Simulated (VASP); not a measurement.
Set up this calculation in VASP 6.6.1, as the native input.

```
Task                   : relaxation of cell and atoms
Functional             : PBE
Dispersion             : D3(BJ)
Potentials or basis    : VASP PAW PBE potentials, release 64 (Te, Bi_d)
Cutoff                 : 600 eV
k mesh                 : 9 × 9 × 1
Occupations            : gaussian, width 0.03 eV
Spin                   : no spin polarisation
Further INCAR settings : ALGO = Normal; EDIFF = 1e-07; IBRION = 2; EDIFFG = -0.005; NSW = 90; ISIF = 3
```

The structure of Bi2Te3 lies in POSCAR:

```
Bi2Te3                                  
1.0
    4.3520935346     -0.0000000000      0.0000000000
   -2.1760467673      3.7690235597      0.0000000000
    0.0000000000      0.0000000000     25.5530903300
  Te              Bi            
     3     2
Direct
     0.0000000000000000    0.0000000000000000    0.3517628304467747
     0.6666666699999979    0.3333333300000021    0.5000000000000000
     0.3333333300000021    0.6666666699999979    0.6482371695532253
     0.3333333300000021    0.6666666699999979    0.4198601794187816
     0.0000000000000000    0.0000000000000000    0.5801398205812183
```

The input as run:

INCAR

```
PREC = Accurate
ENCUT = 600
EDIFF = 1E-7
ISMEAR = 0
SIGMA = 0.03
LREAL = F
LASPH = T
NELM = 80
ALGO = Normal
ISIF = 3
LWAVE = F
LCHARG = F
GGA = PE
IVDW = 12
IBRION = 2
NSW = 90
EDIFFG = -0.005
LATTICE_CONSTRAINTS = .TRUE. .TRUE. .FALSE.
KPAR = 2
```

KPOINTS

```
regular mesh
0
Gamma
  9 9 1
```

Potentials or basis: VASP PAW PBE potentials, release 64 (Te, Bi_d).

Run with:

```bash
$ cat potpaw_PBE.64/Te/POTCAR potpaw_PBE.64/Bi_d/POTCAR > POTCAR
$ mpirun -np 2 vasp_std > vasp.out
```

It gave:

```yaml
Relaxed_volume: 83.85 Å³/atom
Relaxed_cell: a = 4.353 Å, b = 4.353 Å, c = 25.553 Å, α = 90.00°, β = 90.00°, γ = 120.00°
Space_group_after_relaxing_to_0.05_Å: P-3m1 (No. 164)
Energy_gained_by_relaxing: 0.0 meV/atom
Ionic_steps: 2
Band_gap_on_the_k_mesh: 1.06 eV, indirect (least direct gap 1.33 eV)
Dispersion_energy_per_atom: -0.357 eV
```

Caveat: spin-orbit coupling is left out, which as a rule narrows the gap of such compounds by several tenths of an eV.

It took 3 min on 2 MPI ranks on AMD EPYC 9R14 (Zen 4), with other jobs on the host, peak memory 0.71 GiB a rank.
